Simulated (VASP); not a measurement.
A run of VASP 6.6.1 is set up as follows.

The input INCAR:

```
SYSTEM = CsCdF3
  PREC = Accurate
  ENCUT = 520
  EDIFF = 1E-6
  ISMEAR = 0
  SIGMA = 0.05
  LREAL = .False.
  LASPH = .True.
  NELM = 100
  ALGO = Fast
  ISIF = 2
  LWAVE = .False.
  LCHARG = .False.
  NBANDS = 29
```

File KPOINTS:

```
Automatic mesh
0
Gamma
  6 6 6
  0 0 0
```

Contents of POSCAR:

```
CsCdF3
1.0
    4.4868106800      0.0000000000      0.0000000000
    0.0000000000      4.4868106800      0.0000000000
    0.0000000000      0.0000000000      4.4868106800
Cs Cd F
1 1 3
Direct
    0.0000000000      0.0000000000      0.0000000000
    0.5000000000      0.5000000000      0.5000000000
    0.0000000000      0.5000000000      0.5000000000
    0.5000000000      0.0000000000      0.5000000000
    0.5000000000      0.5000000000      0.0000000000
```

Potentials or basis: VASP PAW LDA potentials, release 64 (Cs_sv, Cd, F).

The run is started by

```bash
$ cat potpaw_LDA.64/Cs_sv/POTCAR potpaw_LDA.64/Cd/POTCAR potpaw_LDA.64/F/POTCAR > POTCAR
$ mpirun -np 1 vasp_std > vasp.out
```

Q: Estimate the pressure.

A: -4.1 GPa.

Q: Predict the band gap on the k mesh.

A: 3.06 eV, indirect (least direct gap 4.16 eV).

Caveat: spin-orbit coupling is left out, which moves the levels of the heavy elements. A k mesh can miss the band edges.

Cost: the LDA single point behind this (5 atoms in its input) took 61 s of wall time on one MPI rank of AMD EPYC 7R13 (Zen 3). The host was shared with other jobs.
